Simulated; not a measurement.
# GaGeTe: how the settings move a single-point run

How sensitive is a single-point run of GaGeTe to its settings? A reference run comes first, then two runs with altered input.

Method: reference: DFT, HSE06, plane waves, PAW.

2 further runs of the same task are left out: 2 that didn't finish.

### Step 1. The starting structure

Symmetry: R-3m, No. 166, trigonal system. Conventional cell: a = 4.054 Å, b = 4.054 Å, c = 35.004 Å, α = 90.00°, β = 90.00°, γ = 120.00°. Around Ga (site symmetry 3m) lie 1 Ge at 2.42 Å and 3 Te at 2.66 Å. Ge (site symmetry 3m) is surrounded by 1 Ga at 2.42 Å and 3 Ge at 2.47 Å. Around Te (site symmetry 3m) lie 3 Ga at 2.66 Å.

Coordinates:

```xyz
6
Lattice="2.0271 1.1703 11.6681 -2.0271 1.1703 11.6681 0.0000 -2.3407 11.6681" Properties=species:S:1:pos:R:3 pbc="T T T"
Ga    0.0000    0.0000    8.8464
Ga    0.0000    0.0000   26.1579
Ge    0.0000    0.0000   11.2712
Ge    0.0000    0.0000   23.7331
Te    0.0000    0.0000    4.0789
Te    0.0000    0.0000   30.9254
```

### Step 2. The reference run

Input file input.yaml:

```yaml
crystal:
  lattice:
    - [2.0270886691, 1.1703401888, 11.6680980024]
    - [-2.0270886691, 1.1703401888, 11.6680980024]
    - [0.0, -2.3406803776, 11.6680980024]
  atoms:
    - { symbol: Ga, position: [0.2527232845, 0.2527232845, 0.2527232845] }
    - { symbol: Ga, position: [0.7472767155, 0.7472767155, 0.7472767155] }
    - { symbol: Ge, position: [0.3219938791, 0.3219938791, 0.3219938791] }
    - { symbol: Ge, position: [0.6780061209, 0.6780061209, 0.6780061209] }
    - { symbol: Te, position: [0.1165251797, 0.1165251797, 0.1165251797] }
    - { symbol: Te, position: [0.8834748203, 0.8834748203, 0.8834748203] }
kpoints:
  mp_grid: { grid: [4, 4, 4] }
hamiltonian:
  xc: hse06
scf:
  occupations: { method: fixed }
  n_extra_bands: 5
output:
  forces: true
  stress: true
  eigenvalues: true
```

Command:

```bash
dft run input.yaml --threads 4 --pin off --max-ram 4608MiB --backend cpu --events-out ev --progress --plain --runs-dir out
```

The program printed, cut to the lines that bear on the results:

```text
Warning: output.stress: scf.convergence.dr2_threshold = 1e-7 eV (the SCF's general default) is looser than the 6e-10 eV advised for a printed stress (1e-10 eV for each atom of the cell: 6). What an SCF threshold leaves in a stress goes as its square root, and in the free energy as the [...]
Warning: output.stress: scf.exx.energy_threshold = 1e-6 eV is looser than the 6e-8 eV advised for a stress under a hybrid functional (1e-8 eV for each atom of the cell: 6). Every SCF of the exchange loop can meet its threshold on dr2 while the loop round them stops early: no threshold on [...]
Warning: RAYON_NUM_THREADS=4 ignored (pool sized by the plan → 4); use --threads N
[...]
scf.n_extra_bands = 5 over 43 filled bands (N_el = 86.0): the run solves 48 bands
[...]
Pseudopotentials: kind: paw
Pseudopotential: Ga, paw, valence charge 13, recommended cutoff 420 eV (normal), Ga.paw
Pseudopotential: Ge, paw, valence charge 14, recommended cutoff 420 eV (normal), Ge.paw
Pseudopotential: Te, paw, valence charge 16, recommended cutoff 420 eV (normal), Te.paw
Functional definition: HSE06
[...]
davidson cushion auto → on  (no smearing: the cushion is to keep the highest requested band from converging to the state above it; pin scf.eigensolver.cushion to override)
Crystal: 6 atoms, lattice volume = 166.087 Å³
Basis set: ecut = 420 eV, 3243 PW (Γ), FFT grids on a1−a3, a2−a3, a3, exchange–correlation on 60×60×160 points (8 copies of the dense FFT grid, shifted against one another)
Bands: 48, of which v1, the nominal top of the filled ones, is band 43 counted from 1 (42 counted from 0)
Symmetry: 12 space group operations
Space group: R-3m (ITA 166), of the structure as read, at distance tolerance 5.5e-5 Å
[...]
SCF 1 stopped early in 6 iterations: F = -30117.080854 eV  dr2 = 7.94e-7
[...]
Frozen-core exchange: fock
[...]
SCF 2 stopped early in 8 iterations: F = -30128.886705 eV  dr2 = 3.52e-6
[...]
hybrid outer 1: dexx = +3.274e-2 eV, tail = 2.18e-4 eV
[...]
Frozen-core exchange: fock
[...]
hybrid outer 2: dexx = +4.134e-6 eV, tail = 8.40e-8 eV, Δε = 3.40e-3 eV (about 1.03e-4 eV left of the loop's levels), ΔF = 6.69e-3 eV/Å (tail 9.59e-4)
[...]
Frozen-core exchange: fock
[...]
SCF iter   3: F=-30128.886957 eV  HF=-30128.886957 eV  |F-HF|=2.58e-10  |Δ(HF+E_count)|=   2.67e-9  Δρ=4.16e-7  dr2=3.78e-10  ethr=1.01e-12 (applied; sched 1.00e-12)  ⟨swp⟩=5.0  Hψ=1792  notcnv=0
[...]
hybrid outer 3: dexx = +3.095e-9 eV, tail = 8.68e-10 eV, Δε = 7.88e-5 eV (about 1.12e-5 eV left of the loop's levels), ΔF = 9.67e-5 eV/Å (tail 1.61e-4)
hybrid SCF converged: 3 outer / 17 inner (+6 warm-up), last move |dexx| = 3.10e-9 eV, tail = 8.68e-10 eV
Stability not checked: this state was not tested for a lower state beside it, because the functional holds exact exchange (a hybrid, or Hartree-Fock), whose exchange loop this test does not read (fock_operator; see scf.lower_state_search)
Free energy (F): -30128.886957 eV
Frozen-core exchange: fock
[...]
E sigma→0 (E₀):  -30128.886957 eV
Fermi energy:    7.596624 eV
[...]
--- Forces (eV/Å), atoms counted from 1 ---
  atom   1  Ga    -0.00000000     0.00000000    -0.08616045
  atom   2  Ga     0.00000000    -0.00000000     0.08616045
  atom   3  Ge     0.00000000    -0.00000000     0.06196327
  atom   4  Ge     0.00000000     0.00000000    -0.06196327
  atom   5  Te    -0.00000000    -0.00000000    -0.05843675
  atom   6  Te     0.00000000     0.00000000     0.05843675
[...]
--- Stress (GPa, compression-positive) ---
        1.418415       0.000000       0.000000
        0.000000       1.418415      -0.000000
        0.000000      -0.000000       0.937422
  P = ⅓ Tr σ = 1.2581 GPa (12.581 kbar)
--- Band table (eV; the first three rows and the last of 13) ---
[...]
```

Wall time 2.3 min (4 threads of Arm Neoverse N1, shared host); peak memory 3.7 GiB.

### Step 3. Variant: mp_grid.grid [6, 6, 6], xc pbesol

input.yaml, as its differences from that of step 2:

```diff
@@ -13,5 +13,5 @@
 kpoints:
-  mp_grid: { grid: [4, 4, 4] }
+  mp_grid: { grid: [6, 6, 6] }
 hamiltonian:
-  xc: hse06
+  xc: pbesol
 scf:
```

Command:

```bash
dft run input.yaml --threads 4 --pin off --max-ram 4608MiB --backend cpu --events-out ev --progress --plain --runs-dir out
```

The program printed, cut to the lines that bear on the results:

```text
Warning: RAYON_NUM_THREADS=4 ignored (pool sized by the plan → 4); use --threads N
[...]
scf.n_extra_bands = 5 over 43 filled bands (N_el = 86.0): the run solves 48 bands
[...]
[... 4 set-up lines as earlier in the session ...]
Functional definition: PBEsol
[...]
Crystal: 6 atoms, lattice volume = 166.087 Å³
Basis set: ecut = 420 eV, 3243 PW (Γ), FFT grids on a1−a3, a2−a3, a3, exchange–correlation on 60×60×160 points (8 copies of the dense FFT grid, shifted against one another)
Bands: 48, of which v1, the nominal top of the filled ones, is band 43 counted from 1 (42 counted from 0)
[... 1 set-up line as earlier in the session ...]
[...]
SCF iter   8: F=-29797.641636 eV  HF=-29797.641636 eV  |F-HF|=1.89e-8  |Δ(HF+E_count)|=   8.21e-9  Δρ=2.95e-6  dr2=1.44e-8  ethr=1.16e-10  ⟨swp⟩=11.4  Hψ=7113  notcnv=0
[...]
SCF converged after 8 iterations
Free energy (F): -29797.641636 eV
[...]
E sigma→0 (E₀):  -29797.641636 eV
Fermi energy:    7.785281 eV
[...]
--- Forces (eV/Å), atoms counted from 1 ---
  atom   1  Ga     0.00000000     0.00000000    -0.00832980
  atom   2  Ga     0.00000000    -0.00000000     0.00832980
  atom   3  Ge     0.00000000    -0.00000000     0.02861784
  atom   4  Ge     0.00000000     0.00000000    -0.02861784
  atom   5  Te     0.00000000     0.00000000     0.05531045
  atom   6  Te    -0.00000000    -0.00000000    -0.05531045
[...]
--- Stress (GPa, compression-positive) ---
        0.099166       0.000000       0.000000
        0.000000       0.099166      -0.000000
        0.000000      -0.000000       0.246948
  P = ⅓ Tr σ = 0.1484 GPa (1.484 kbar)
--- Band table (eV; the first three rows and the last of 32) ---
[...]
```

Run time: 7.7 s. Hardware: 4 threads of Arm Neoverse N1, shared host; peak memory 0.7 GiB.

After a change of functional the difference of the totals has no physical meaning; the pressure goes from 1.3 to 0.1 GPa, the gap on the mesh goes from 0.87 to 0.11 eV and the largest force goes from 0.09 to 0.06 eV/Å. The k-point mesh changed too. Cost: 8 SCF cycles against 23, 7.7 s against 2.3 min.

### Step 4. Changing settings: dispersion d4

input.yaml, as its differences from that of step 2:

```diff
@@ -16,2 +16,3 @@
   xc: hse06
+  dispersion: d4
 scf:
```

Command:

```bash
dft run input.yaml --threads 4 --pin off --max-ram 4608MiB --backend cpu --events-out ev --progress --plain --runs-dir out
```

The program printed, cut to the lines that bear on the results:

```text
Warning: output.stress: scf.convergence.dr2_threshold = 1e-7 eV (the SCF's general default) is looser than the 6e-10 eV advised for a printed stress (1e-10 eV for each atom of the cell: 6). What an SCF threshold leaves in a stress goes as its square root, and in the free energy as the [...]
Warning: output.stress: scf.exx.energy_threshold = 1e-6 eV is looser than the 6e-8 eV advised for a stress under a hybrid functional (1e-8 eV for each atom of the cell: 6). Every SCF of the exchange loop can meet its threshold on dr2 while the loop round them stops early: no threshold on [...]
Warning: RAYON_NUM_THREADS=4 ignored (pool sized by the plan → 4); use --threads N
[...]
scf.n_extra_bands = 5 over 43 filled bands (N_el = 86.0): the run solves 48 bands
[...]
[... 5 set-up lines as earlier in the session ...]
[...]
hybrid outer 3: dexx = +3.095e-9 eV, tail = 8.68e-10 eV, Δε = 7.88e-5 eV (about 1.12e-5 eV left of the loop's levels), ΔF = 9.67e-5 eV/Å (tail 1.61e-4)
hybrid SCF converged: 3 outer / 17 inner (+6 warm-up), last move |dexx| = 3.10e-9 eV, tail = 8.68e-10 eV
Stability not checked: this state was not tested for a lower state beside it, because the functional holds exact exchange (a hybrid, or Hartree-Fock), whose exchange loop this test does not read (fock_operator; see scf.lower_state_search)
Free energy (F): -30131.065370 eV
Frozen-core exchange: fock
[...]
E sigma→0 (E₀):  -30131.065370 eV
Fermi energy:    7.596624 eV
[...]
--- Forces (eV/Å), atoms counted from 1 ---
  atom   1  Ga    -0.00000000     0.00000000    -0.07085767
  atom   2  Ga     0.00000000    -0.00000000     0.07085767
  atom   3  Ge     0.00000000    -0.00000000     0.05682760
  atom   4  Ge     0.00000000     0.00000000    -0.05682760
  atom   5  Te    -0.00000000    -0.00000000    -0.06385235
  atom   6  Te     0.00000000     0.00000000     0.06385235
[...]
--- Stress (GPa, compression-positive) ---
       -0.601625       0.000000       0.000000
        0.000000      -0.601625      -0.000000
        0.000000      -0.000000      -1.214179
  P = ⅓ Tr σ = -0.8058 GPa (-8.058 kbar)
--- Band table (eV; the first three rows and the last of 13) ---
[...]
```

Wall time 2.4 min (4 threads of Arm Neoverse N1, shared host); peak memory 3.7 GiB.

The energy moves by -363.1 meV/atom, nearly all of it the dispersion term itself (-363.1 meV/atom); that offset belongs to the model and is no gain or loss of stability; the pressure goes from 1.3 to -0.8 GPa.

### Step 5. All runs together

| run | ending | energy change | pressure (GPa) | gap (eV) | force (eV/Å) | cycles | time |
| --- | --- | --- | --- | --- | --- | --- | --- |
| reference | converged | 0 | 1.3 | 0.87 | 0.09 | 23 | 2.3 min |
| 1: mp_grid.grid [6, 6, 6], xc pbesol | converged | not comparable | 0.1 | 0.11 | 0.06 | 8 | 7.7 s |
| 2: dispersion d4 | converged | -363.1 meV/atom (offset of the dispersion model) | -0.8 | 0.87 | 0.07 | 23 | 2.4 min |

Residual by cycle in the longest SCF loop of each run; runs are numbered as in the table. The quantity is the density residual dr2, in eV.

| cycle | reference | run 1 | run 2 |
| --- | --- | --- | --- |
| 1 | 0.0865 | 0.0173 | 0.0865 |
| 2 | 0.0262 | 0.00487 | 0.0262 |
| 3 | 0.0369 | 3.6e-4 | 0.0369 |
| 4 | 0.00477 | 1.4e-4 | 0.00477 |
| 5 | 0.00141 | 1.1e-5 | 0.00141 |
| 6 | 1.7e-4 | 7.8e-7 | 1.7e-4 |
| 7 | 9.2e-5 | 1.5e-7 | 9.2e-5 |
| 8 | 3.5e-6 | 1.4e-8 | 3.5e-6 |

What this shows: The pressure spans -0.8 to 1.3 GPa over the reference and the converged variants. The gap spans 0.11 to 0.87 eV over the reference and the converged variants (gaps read on unlike meshes, which can miss the band edges). Of the variants the dearest is «dispersion d4» (2.4 min), the cheapest «mp_grid.grid [6, 6, 6], xc pbesol» (7.7 s), on a shared host. The gap of the reference lacks spin-orbit coupling, though the cell holds Te.
